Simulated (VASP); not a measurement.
Crystal: GdZn.

```xyz
2
Lattice="3.6180 0.0000 0.0000 0.0000 3.6180 0.0000 0.0000 0.0000 3.6180" Properties=species:S:1:pos:R:3 pbc="T T T"
Gd    0.0000    0.0000    0.0000
Zn    1.8090    1.8090    1.8090
```

```yaml
Program: VASP 6.6.1
Task: relaxation of cell and atoms
Functional: r2SCAN
Potentials_or_basis: VASP PAW PBE potentials, release 64 (Gd, Zn)
Cutoff: 520 eV
k_mesh: 12 × 12 × 12
Occupations: gaussian, width 0.1 eV
Spin: collinear spin, ferromagnetic start
Starting_moments: "[7.0, 0.0] μB"
```

At the start: pressure -1.6 GPa; volume 23.68 Å³/atom.

Q: Where does the relaxation end?

A: Over 4 steps the energy falls by 3.6 meV/atom and the volume is 23.03 Å³/atom (-2.8 %); space group Pm-3m (No. 221, to 0.05 Å); moment 7.73 μB per cell.

The path:
```
step  energy change (eV)  largest force (eV/Å)  pressure (GPa)  volume (Å³)
   1              0.0000                0.0000           -1.57        47.36
   2             -0.0069                0.0000            0.37        45.78
   3             -0.0071                0.0000            0.04        46.02
   4             -0.0071                0.0000           -0.01        46.05
```

Final structure:
```
Gd Zn
1.0
     3.58445    0.00000    0.00000
     0.00000    3.58445    0.00000
     0.00000    0.00000    3.58445
Gd Zn
1 1
Direct
  0.00000 0.00000 0.00000
  0.50000 0.50000 0.50000
```

Caveat: the PAW data sets were made with another functional, which shifts forces and pressure a little; without U or exact exchange the f levels are misplaced, which can shift volumes.

Timing: the r2SCAN cell relaxation behind this (2 atoms in its input) took 61 min of wall time on one MPI rank of Intel Xeon Platinum 8375C (Ice Lake). Command: `mpirun -np 1 vasp_std > vasp.out`. The host was shared, so the time is rough.
